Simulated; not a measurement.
# TaS2 (R3m): notebook

The runs below take TaS2 through single point, relaxation of cell and atoms, with PBE, PBE+D3(BJ).

Everything below comes from runs of the program. Logs are shortened: lines on timing, memory, paths and dates and some standing lists are left out, and cuts for length are marked.

**1. Starting point**

It takes space group R3m (No. 160, trigonal). Conventional cell: a = 3.338 Å, b = 3.338 Å, c = 18.985 Å, α = 90.00°, β = 90.00°, γ = 120.00°. Around Ta (site symmetry 3m) lie 6 S at 2.47 Å. S (site symmetry 3m) has 3 Ta at 2.47 Å as nearest neighbours. S (site symmetry 3m) has 3 Ta at 2.47 Å as nearest neighbours.

Measurements of this composition are mostly on another form, of space group No. 194.

**2. Single point, PBE**

Input file input.yaml:

```yaml
crystal:
  lattice:
    - [1.6688130158, 0.9634896439, 6.328413583]
    - [-1.6688130158, 0.9634896439, 6.328413583]
    - [0.0, -1.9269792878, 6.328413583]
  atoms:
    - { symbol: Ta, position: [0.16674899, 0.16674899, 0.16674899] }
    - { symbol: S, position: [0.41844593, 0.41844593, 0.41844593] }
    - { symbol: S, position: [0.58180508, 0.58180508, 0.58180508] }
hamiltonian:
  xc: pbe
  pseudopotentials: { kind: paw }
kpoints:
  mp_grid: { grid: [9, 9, 9] }
scf:
  occupations: { method: gaussian, width: 0.027 }
output:
  forces: true
  stress: true
  eigenvalues: true
```

Potentials or basis: built-in PAW.

The run is started by

```
$ dft run input.yaml --threads 2 --pin off --max-ram 5632MiB --backend cpu --events-out ev --progress --plain --runs-dir out
```

What it wrote:

```text
Warning: RAYON_NUM_THREADS=2 ignored (pool sized by the plan → 2); use --threads N
basis.fft_grid_basis auto: the FFT boxes are laid along the combinations [[1, 0, -1], [0, 1, -1], [0, 0, 1]] of the cell's own vectors, 3.338, 3.338 and 6.615 Å long. The dense box has 24×24×45 points. Along the cell's own vectors, as sized, it would have 45×45×45, 3.52 times as many. Of the 6 symmetry operations that the crystal satisfies within crystal.symmetry.tolerance (time reversal apart; of a slab, those that keep its plane) the dense box along the cell's own vectors carries 6, and the one as laid loses 4 of those. basis.fft_grid_basis: typed keeps the cell's own vectors: state it where this run's energies or levels are differenced outside the engine with another run's, or held beside a run that keeps those vectors.
Engine: dft, x86_64-unknown-linux-gnu
Pseudopotentials: kind: paw
Pseudopotential: Ta, paw, valence charge 13, recommended cutoff 420 eV (normal), Ta.paw
Pseudopotential: S, paw, valence charge 6, recommended cutoff 420 eV (normal), S.paw
Functional definition: PBE
  parameter kappa = 0.804
  parameter beta = 0.06672455060314922
  exchange = pbe_x(kappa = kappa, mu = beta*pi^2/3)
  correlation = pbe_c(beta = beta)
Crystal: 3 atoms, lattice volume = 61.052 Å³
Basis set: ecut = 420 eV, 1215 PW (Γ), FFT grids on a1−a3, a2−a3, a3, exchange–correlation on 48×48×90 points (8 copies of the dense FFT grid, shifted against one another)
Bands: 17, of which v1, the nominal top of the filled ones, is band 13 counted from 1 (12 counted from 0)
Symmetry: 6 space group operations
Space group: R3m (ITA 160), of the structure as read, at distance tolerance 3.9e-5 Å
k-points: 85 of 729 (time reversal used)
Non-local potential: Ta, projectors of the file, l = 0: 3, l = 1: 2, l = 2: 2, l = 3: 1
Non-local potential: S, projectors of the file, l = 0: 2, l = 1: 2, l = 2: 2
PAW form: soft (Blöchl's): semilocal exchange-correlation on the pseudo side does not see the compensation charge
PAW one-centre angular grid: Ta, 590 points (default); XC on 64 Gauss nodes
PAW one-centre angular grid: S, 110 points (default); XC on 64 Gauss nodes
Initial density: superposition of atomic densities (neutral atoms: chi_scale 0, normalization atom), corrected by the library's trained network
Initial wavefunctions: pseudopotential atomic-orbital guess
Functional: x = pbe(κ = 0.804, μ = 0.2195149727645171), c = pbe(β = 0.06672455060314922)
SCF iter   1: F=—  HF=-11739.546002 eV  |F-HF|=—  |Δ(HF+E_count)|=         —  Δρ=3.28e-3  dr2=2.29e-3  ethr=1.77e-3  ⟨swp⟩=6.0  Hψ=8521  notcnv=0
preconditioner: auto → LDOS  [metal: Δε(μ)=0.014 eV  Ē_g=8.729 eV  σ=0.027 eV  W_gap=0.28  n_scr=16 (ndim 8)  ℏωp=19.6 eV  f_vac=0.029  D(μ)=4.09/eV (n_scr^D=42)  β→1.0]
SCF iter   2: F=—  HF=-11739.550496 eV  |F-HF|=—  |Δ(HF+E_count)|=   4.49e-3  Δρ=6.79e-4  dr2=2.70e-4  ethr=9.14e-6  ⟨swp⟩=2.0  Hψ=3217  notcnv=0  defer=39
SCF iter   3: F=—  HF=-11739.550531 eV  |F-HF|=—  |Δ(HF+E_count)|=   3.49e-5  Δρ=2.98e-4  dr2=8.31e-5  ethr=1.08e-6  ⟨swp⟩=2.7  Hψ=2517  notcnv=0  defer=39
SCF iter   4: F=—  HF=-11739.550407 eV  |F-HF|=—  |Δ(HF+E_count)|=   1.24e-4  Δρ=1.08e-4  dr2=6.17e-6  ethr=3.32e-7  ⟨swp⟩=2.0  Hψ=1929  notcnv=0  defer=39
SCF iter   5: F=—  HF=-11739.550408 eV  |F-HF|=—  |Δ(HF+E_count)|=   7.45e-7  Δρ=2.95e-5  dr2=8.60e-7  ethr=2.47e-8  ⟨swp⟩=2.5  Hψ=2199  notcnv=0  defer=39
SCF iter   6: F=-11739.550408 eV  HF=-11739.550408 eV  |F-HF|=3.02e-8  |Δ(HF+E_count)|=   3.41e-8  Δρ=6.33e-6  dr2=4.78e-8  ethr=4.00e-10  ⟨swp⟩=5.3  Hψ=6525  notcnv=0
SCF 1 converged in 6 iterations: F = -11739.550408 eV  dr2 = 4.78e-8
SCF converged after 6 iterations
Free energy (F): -11739.550408 eV
Harris-Foulkes:  -11739.550408 eV  (|F-HF|=3.02e-8)
Internal energy: -11739.548990 eV  (E = F + TS)
E sigma→0 (E₀):  -11739.549699 eV
Entropy (-TS):   -0.001418 eV (-0.473 meV/atom)
Fermi energy:    8.815626 eV
--- Per-component energies (eV) ---
  E_band       = -209.248855
  E_kinetic    = 580.182299
  E_local      = -1584.433938  (includes V_loc(G=0)·N_el)
  E_nonlocal   = 71.147827
  E_hartree    = 613.241329
  E_xc         = -413.185989
  E_vxc        = -379.578224  (∫ρ·V_xc dr)
  E_paw        = -9597.244054  (= ΣΔE_a)
  E_vpaw       = -123.045452  (= ΣTr[D̂ρ^β])
  E_aug_tail   = 0.000160  (compensation charges beyond the density's cutoff)
  E_ewald      = -1409.256625
  E_smearing   = -0.001418  (= −TS)
  E_closure    = -0.000000  (closes the sum)
  Σ components = -11739.550408   (vs F -11739.550408, Δ=0.00e0)
--- Forces (eV/Å), atoms counted from 1 ---
  atom   1  Ta     0.00000000     0.00000000     0.00050438
  atom   2  S      0.00000000     0.00000000    -0.19373159
  atom   3  S      0.00000000    -0.00000000     0.19303108
  max |Σ_I F_I| component: 1.96e-4 eV/Å
--- Stress (GPa, compression-positive) ---
        0.737525       0.000000       0.000000
        0.000000       0.737525      -0.000000
        0.000000      -0.000000       2.590029
  P = ⅓ Tr σ = 1.3550 GPa (13.550 kbar)
--- Band table (eV; the first three rows and the last of 85) ---
  k-point 0: bands = ["-59.0991", "-25.6175", "-25.5073", "-25.5073", "-5.2787", "-3.4726", "2.8703", "6.3643", "6.3643", "7.4822", "7.4822", "8.3502", "9.6134", "12.0678", "12.0678", "12.2871", "12.2871"]
  k-point 1: bands = ["-59.0976", "-25.6108", "-25.5429", "-25.5155", "-5.1067", "-3.4344", "3.0868", "5.8702", "6.5196", "6.9536", "7.2144", "8.3932", "9.5436", "11.8982", "12.1232", "12.1807", "12.4280"]
  k-point 2: bands = ["-59.0936", "-25.6320", "-25.5938", "-25.5360", "-4.6428", "-3.3313", "3.6127", "4.9219", "6.0248", "6.6668", "6.9119", "8.1184", "9.0566", "11.6879", "12.0568", "12.5810", "13.1302"]
  k-point 84: bands = ["-59.0976", "-25.6109", "-25.5429", "-25.5155", "-4.9605", "-3.6986", "3.8905", "5.8476", "6.2308", "6.4978", "7.2512", "7.5533", "9.9919", "12.0440", "12.0735", "12.2912", "12.4996"]
```

It took 5.3 s on 2 threads of Intel Xeon at 2.70GHz, shared host; peak memory 0.42 GiB.

What came out:

```
Free energy            : -11739.5504 eV
Pressure               : 1.4 GPa
Largest force          : 0.194 eV/Å
Band gap on the k mesh : none (metal or under the smearing width)
```

Forces in eV/Å, atoms in the order of the input:
```
Ta   0.000  0.000  0.001
S    0.000  0.000 -0.194
S    0.000  0.000  0.193
```

Stress tensor (GPa, compression positive):
```
0.74 0.00 0.00
0.00 0.74 0.00
0.00 0.00 2.59
```

The run has no spin-orbit coupling, so splittings on Ta are missing.

**3. Single point, PBE**

Changes to input.yaml since step 2:

```diff
@@ -15,3 +15,3 @@
 scf:
-  occupations: { method: gaussian, width: 0.027 }
+  occupations: { method: gaussian, width: 0.028 }
 output:
```

Potentials or basis: built-in PAW.

The run is started by

```
$ dft run input.yaml --threads 2 --pin off --max-ram 5632MiB --backend cpu --events-out ev --progress --plain --runs-dir out
```

Wall time 6.4 s (2 threads of Intel Xeon at 2.70GHz, shared host); peak memory 0.42 GiB.

It converged, with:

```yaml
Free_energy: -11739.5505 eV
Pressure: 1.4 GPa
Largest_force: 0.193 eV/Å
Band_gap_on_the_k_mesh: none (metal or under the smearing width)
```

Forces on the atoms (eV/Å):
```
Ta   0.000  0.000  0.000
S    0.000  0.000 -0.193
S    0.000  0.000  0.193
```

Stress tensor (GPa, compression positive):
```
0.74 0.00 0.00
0.00 0.74 0.00
0.00 0.00 2.59
```

Levels at points of the mesh, in eV from the Fermi level:
| k point | band 9 | band 10 | band 11 | band 12 | band 13 | band 14 | band 15 | band 16 |
| --- | --- | --- | --- | --- | --- | --- | --- | --- |
| (0.00, 0.00, 0.00) | -2.45 | -1.33 | -1.33 | -0.47 | 0.80 | 3.25 | 3.25 | 3.47 |

**4. Relaxation of cell and atoms, PBE+D3(BJ)**

Changes to input.yaml since step 3:

```diff
@@ -12,2 +12,3 @@
   pseudopotentials: { kind: paw }
+  dispersion: d3bj
 kpoints:
@@ -15,3 +16,3 @@
 scf:
-  occupations: { method: gaussian, width: 0.028 }
+  occupations: { method: fermi_dirac, width: 0.05 }
 output:
@@ -20 +21,5 @@
   eigenvalues: true
+relax:
+  f_tol: 0.01
+  max_steps: 40
+  cell: { stress_tol: 0.05 }
```

The run is started by

```
$ dft run input.yaml --threads 2 --pin off --max-ram 5632MiB --backend cpu --events-out ev --progress --plain --runs-dir out
```

Wall time 57 s (2 threads of Intel Xeon at 2.70GHz, shared host); peak memory 0.46 GiB.

Results (log left out):

| Quantity | Value |
| --- | --- |
| Free energy | -11740.7515 eV |
| Relaxed volume | 18.75 Å³/atom |
| Relaxed cell | a = 6.256 Å, b = 6.256 Å, c = 6.256 Å, α = 30.60°, β = 30.60°, γ = 30.60° |
| Space group after relaxing (to 0.05 Å) | R3m (No. 160) |
| Energy gained by relaxing | 14.6 meV/atom |
| Ionic steps | 7 |
| Pressure after relaxing | 0.0 GPa |
| Band gap on the k mesh | none (metal or under the smearing width) |

Step by step:
```
step  energy change (eV)  largest force (eV/Å)  volume (Å³)
   1              0.0000                0.1932        61.05
   2             -0.0314                0.0095        58.54
   3             -0.0429                0.0173        56.81
   4             -0.0441                0.0393        56.02
   5             -0.0443                0.0293        56.22
   6             -0.0443                0.0005        56.26
   7             -0.0438                0.0005        56.26
```

Final structure:
```yaml
crystal:
  lattice:
    - [1.65090, 0.95315, 5.95891]
    - [-1.65090, 0.95315, 5.95891]
    - [0.00000, -1.90629, 5.95891]
  atoms:
    - { symbol: Ta, position: [0.16667, 0.16667, 0.16667] }
    - { symbol: S, position: [0.41260, 0.41260, 0.41260] }
    - { symbol: S, position: [0.58773, 0.58773, 0.58773] }
```

Levels at points of the mesh, in eV from the Fermi level:
```
           k point  band 8  band 9  band 10  band 11  band 12  band 13  band 14  band 15  band 16  band 17
(0.00, 0.00, 0.00)   -2.38   -2.38    -1.31    -1.31    -0.09     0.62     3.23     3.23     3.52     3.52
```

Caveat: the plane-wave basis is chosen anew once the cell has moved, so the energies of steps on either side of that aren't comparable; pairwise dispersion overbinds metals, which lowers pressure and volume. Spin-orbit coupling is left out, which matters for the levels of Ta.

**5. Summary**

```csv
task,level,cell,smearing,gap on the mesh (eV),pressure (GPa),largest force (eV/Å)
single point,PBE,as given,gaussian 0.027 eV,none,1.4,0.19
single point,PBE,as given,gaussian 0.028 eV,none,1.4,0.19
relaxation of cell and atoms,PBE+D3(BJ),relaxed,fermi-dirac 0.05 eV,none,0.0,-
```

Alike in all rows: potentials or basis built-in PAW; no spin polarisation; k mesh 9 × 9 × 9; cutoff (eV) 420.

Caveats: the plane-wave basis is chosen anew once the cell has moved, so the energies of steps on either side of that aren't comparable (some runs); pairwise dispersion overbinds metals, which lowers pressure and volume (some runs).

Total energies depend on the potentials used, so only differences within one code and one set of settings carry meaning.
